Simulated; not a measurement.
# Run, Zr₆Al₂Fe

input.yaml

```yaml
crystal:
  lattice:
    - [7.941464, 0.0, 0.0]
    - [-3.970732, 6.877512, 0.0]
    - [0.0, 0.0, 3.369109]
  atoms:
    - { symbol: Zr, position: [0.2531, 0.0, 0.5] }
    - { symbol: Zr, position: [0.7469, 0.7469, 0.5] }
    - { symbol: Zr, position: [0.0, 0.2531, 0.5] }
    - { symbol: Al, position: [0.3333, 0.6667, 0.5] }
    - { symbol: Al, position: [0.6667, 0.3333, 0.5] }
    - { symbol: Fe, position: [0.0, 0.0, 0.0] }
    - { symbol: Zr, position: [0.6035, 0.0, 0.0] }
    - { symbol: Zr, position: [0.3965, 0.3965, 0.0] }
    - { symbol: Zr, position: [0.0, 0.6035, 0.0] }
  symmetry: { tolerance: 0.0003 }
kpoints:
  mp_grid: { grid: [2, 2, 3], shift: [0, 0, 0] }
magnetization:
  spin_polarized: false
scf:
  occupations: { method: fermi_dirac }
hamiltonian:
  pseudopotentials: { kind: paw }
  xc: pbe0
basis:
  ecutwfc: 420
  fft_grid_basis: typed
output:
  forces: true
  stress: true
  eigenvalues: true
  bader: true
  populations: true
  elf: true
  write_potential: true
  volumetric_format: npy
  dos:
    e_range: [-12, 8]
    de: 0.05
    projected: { site_lists: { Al: [Al], Fe: [Fe], Zr: [Zr] } }
    method: { smearing: { sigma: 0.1, scheme: gaussian } }
```

Output (shortened):

```
Warning: the atoms were moved onto the symmetric positions of the space group found under crystal.symmetry.tolerance 3.0e-4 (fractional; no operation is sought that the atoms, as they stand in a round, miss by more than twice it, and no atom is moved by as much as it), and the run uses the moved positions.
Warning: output.stress: scf.convergence.dr2_threshold = 1e-7 eV (the SCF's general default) is looser than the 9e-10 eV advised for a printed stress (1e-10 eV for each atom of the cell: 9).
Warning: output.stress: scf.exx.energy_threshold = 1e-6 eV is looser than the 9e-8 eV advised for a stress under a hybrid functional (1e-8 eV for each atom of the cell: 9). Every SCF of the exchange loop can meet its threshold on dr2 while the loop round them stops early: no threshold on dr2 bounds what that leaves in the stress. Set scf.exx.energy_threshold to 9e-8 eV or tighter.
Pseudopotentials: kind: paw
Pseudopotential: Zr, paw, valence charge 12, recommended cutoff 420 eV (normal), Zr.paw
Pseudopotential: Al, paw, valence charge 3, recommended cutoff 420 eV (normal), Al.paw
Pseudopotential: Fe, paw, valence charge 16, recommended cutoff 420 eV (normal), Fe.paw
Functional definition: PBE0
  exchange = (1 - a)*pbe_x(kappa = kappa, mu = beta*pi^2/3) + a*exact_x
  correlation = pbe_c(beta = beta)
Crystal: 9 atoms, lattice volume = 184.012 Å³
Basis set: ecut = 420 eV, 3617 PW (Γ), exchange–correlation on 108×108×48 points (8 copies of the dense FFT grid, shifted against one another)
Bands: 57, of which v1, the nominal top of the filled ones, is band 47 counted from 1 (46 counted from 0)
Symmetry: 12 space group operations
Space group: P-62m (ITA 189), of the structure as read, at distance tolerance 1.7e-3 Å
k-points: 4 of 12
Initial density: superposition of atomic densities (neutral atoms: chi_scale 0, normalization atom), corrected by the library's trained network
Functional: x = pbe(κ = 0.804, μ = 0.2195), c = pbe(β = 0.0667), warm-up for x = 0.75 pbe(κ = 0.804, μ = 0.2195) + 0.25 exact, c = pbe(β = 0.0667)
SCF iter   1: F=—  Δρ=4.45e-3  dr2=3.98e-2
SCF iter   2: F=—  Δρ=2.27e-3  dr2=1.57e-2
SCF iter   3: F=—  Δρ=5.89e-4  dr2=8.09e-4
SCF iter   4: F=—  Δρ=2.07e-4  dr2=1.07e-4
SCF iter   5: F=—  Δρ=7.32e-5  dr2=2.79e-5
SCF iter   6: F=—  Δρ=2.75e-5  dr2=1.87e-6
SCF iter   7: F=—  Δρ=1.49e-5  dr2=6.86e-7
SCF iter   8: F=—  Δρ=5.65e-6  dr2=1.07e-7
SCF iter   9: F=-30661.6167 eV  Δρ=4.64e-7  dr2=4.76e-10
SCF iter   1: F=—  Δρ=1.89e-2  dr2=1.38e0
…
SCF iter   4: F=—  Δρ=9.95e-5  dr2=2.39e-5
SCF iter   5: F=—  Δρ=8.98e-6  dr2=4.39e-7
SCF iter   6: F=—  Δρ=6.79e-6  dr2=7.46e-8
SCF iter   7: F=—  Δρ=1.04e-5  dr2=2.79e-7  recentre
SCF iter   8: F=—  Δρ=2.33e-6  dr2=1.23e-8
SCF iter   9: F=—  Δρ=2.02e-6  dr2=9.33e-9
SCF iter  10: F=—  Δρ=1.44e-6  dr2=5.65e-9
SCF iter  11: F=—  Δρ=1.72e-6  dr2=6.84e-9  defer=1
SCF iter  12: F=-30671.3712 eV  Δρ=5.94e-7  dr2=8.67e-10  defer=1
hybrid outer 2: dexx = +2.716e-5 eV, tail = 3.46e-8 eV, Δε = 2.54e-3 eV (about 1.42e-4 eV left of the loop's levels), ΔF = 1.65e-3 eV/Å (tail 1.11e-3)
Free energy (F): -30671.3712 eV
Frozen-core exchange: fock
Harris-Foulkes:  -30671.3712 eV  (|F-HF|=1.38e-10)
Internal energy: -30671.2727 eV  (E = F + TS)
E sigma→0 (E₀):  -30671.3219 eV
Entropy (-TS):   -0.0986 eV (-10.951 meV/atom)
Fermi energy:    12.6653 eV
--- Per-component energies (eV) ---
  E_band       = -1118.8107
  E_kinetic    = 2391.7063
  E_local      = -8252.9608  (includes V_loc(G=0)·N_el)
  E_nonlocal   = 705.8406
  E_hartree    = 3193.0085
  E_xc         = -902.4507
  E_vxc        = -1047.0675  (∫ρ·V_xc dr)
  E_exx        = -303.0284  (= α·E_x^exact, valence–valence)
  E_paw        = -19994.2745  (= ΣΔE_a)
  E_vpaw       = -696.2900  (= ΣTr[D̂ρ^β])
  E_aug_tail   = 0.0010  (compensation charges beyond the density's cutoff)
  E_ewald      = -7506.5271
  E_core_change = -2.5876  (= ΣΔE_core)
  E_smearing   = -0.0986  (= −TS)
--- Forces (eV/Å), atoms counted from 1 ---
  atom   1  Zr    -0.6483     0.0000     0.0000
  atom   2  Zr     0.3241     0.5614     0.0000
  atom   3  Zr     0.3241    -0.5614     0.0000
  atom   4  Al     0.0000     0.0000     0.0000
  atom   5  Al     0.0000     0.0000     0.0000
  atom   6  Fe     0.0000     0.0000     0.0000
  atom   7  Zr     0.1088     0.0000     0.0000
  atom   8  Zr    -0.0544    -0.0943     0.0000
  atom   9  Zr    -0.0544     0.0943     0.0000
--- Stress (GPa, compression-positive) ---
       -1.7943       0.0000       0.0000
        0.0000      -1.7943       0.0000
        0.0000       0.0000      -4.0644
  P = ⅓ Tr σ = -2.5510 GPa (-25.510 kbar)
--- Löwdin populations: 9 sites ---
  site symbol       q [e]
     0     Zr     11.6997
     1     Zr     11.6997
     2     Zr     11.6997
     3     Al      3.6773
     4     Al      3.6773
     5     Fe     15.8809
     6     Zr     11.6254
     7     Zr     11.6254
     8     Zr     11.6254
  spilling = 0.0084 (of n_electrons = 94.0000)
--- Bader charges: 9 sites ---
  site symbol  charge [e]  shift [e]
     0     Zr      0.9307     0.0002
     1     Zr      0.9307     0.0002
     2     Zr      0.9307     0.0002
     3     Al     -1.5048     0.0000
     4     Al     -1.5049     0.0000
     5     Fe     -2.2585     0.0007
     6     Zr      0.8254     0.0000
     7     Zr      0.8254     0.0000
     8     Zr      0.8254     0.0000
```

Origin: a database entry at a rescaled volume. Caveats: the exchange threshold is loose for a stress; the SCF threshold is loose for a stress; no spin polarisation, so a magnetic state may lie lower; hybrid functional on a coarse k mesh; hybrid pressures are less sure with W, Ta, Re, Os or Al on these datasets.

The run behind this (9 atoms in its input) needed 3.2 min of wall time on 2 threads (processor not recorded). The program was a development build.
